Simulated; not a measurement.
The system is CrSBr.

```
CELL_PARAMETERS angstrom
3.54046 0.00000 0.00000
0.00000 4.75547 0.00000
0.00000 0.00000 8.39404
ATOMIC_POSITIONS crystal
Br 0.50000 0.50000 0.33404
Br 0.00000 0.00000 0.66596
Cr 0.00000 0.50000 0.12126
Cr 0.50000 0.00000 0.87874
S 0.00000 0.00000 0.07050
S 0.50000 0.50000 0.92950
```

The cell is a database's computed one.

```yaml
Program: an electronic-structure code
Task: relaxation of cell and atoms
Functional: LDA
Potentials_or_basis: built-in PAW
Cutoff: "420 eV (not typed: the program's choice for these potentials)"
k_mesh: 8 × 6 × 3
Occupations: fermi-dirac, width 0.05 eV
Spin: collinear spin, ferromagnetic start
Starting_moments: "[0.0, 0.0, 3.0, 3.0, 0.0, 0.0] μB"
Hubbard_terms: Cr d U = 8 eV
```

At the start: volume 23.55 Å³/atom.

Q: Where does the relaxation end?

A: It ends after 9 steps and the volume is 22.11 Å³/atom (-6.1 %); space group Pmmn (No. 59, to 0.05 Å); moment 6.03 μB per cell.

The path:
```csv
step,energy change (eV),largest force (eV/Å),volume (Å³)
1,0.0000,0.3896,141.33
2,-0.0857,0.2179,137.86
3,-0.1243,0.0500,134.85
4,-0.1305,0.0685,133.68
5,-0.1319,0.0512,133.09
6,-0.1328,0.0038,132.45
7,-0.1328,0.0018,132.68
8,-0.1321,0.0021,132.68
9,-0.1321,0.0021,132.68
```

Final structure:
```
Br Cr S
1.0
     3.61373    0.00000    0.00000
     0.00000    4.86613    0.00000
     0.00000    0.00000    7.54512
Br Cr S
2 2 2
Cartesian
  1.8069 2.4331 2.8259
  0.0000 0.0000 4.7192
  0.0000 2.4331 1.0460
  1.8069 0.0000 6.4992
  0.0000 0.0000 0.5937
  1.8069 2.4331 6.9514
```

Caveat: the magnetic or orbital state may not be the lowest; the plane-wave basis is chosen anew once the cell has moved, so the energies of steps on either side of that aren't comparable; only a ferromagnetic start was run, and an antiferromagnetic order may lie lower in energy; the PAW data sets come from PBE, with cores solved anew for the run's functional, which leaves a small shift of forces and pressure.

The LDA+U cell relaxation behind this (6 atoms in its input) needed 6.1 min of wall time on 2 threads of Arm Neoverse V1, with a peak memory of 1.3 GiB. The command was `dft run input.yaml --threads 2 --pin off --max-ram 5632MiB --backend cpu --events-out ev --progress --plain --runs-dir out`. The host was shared with other jobs. The program was a development build.
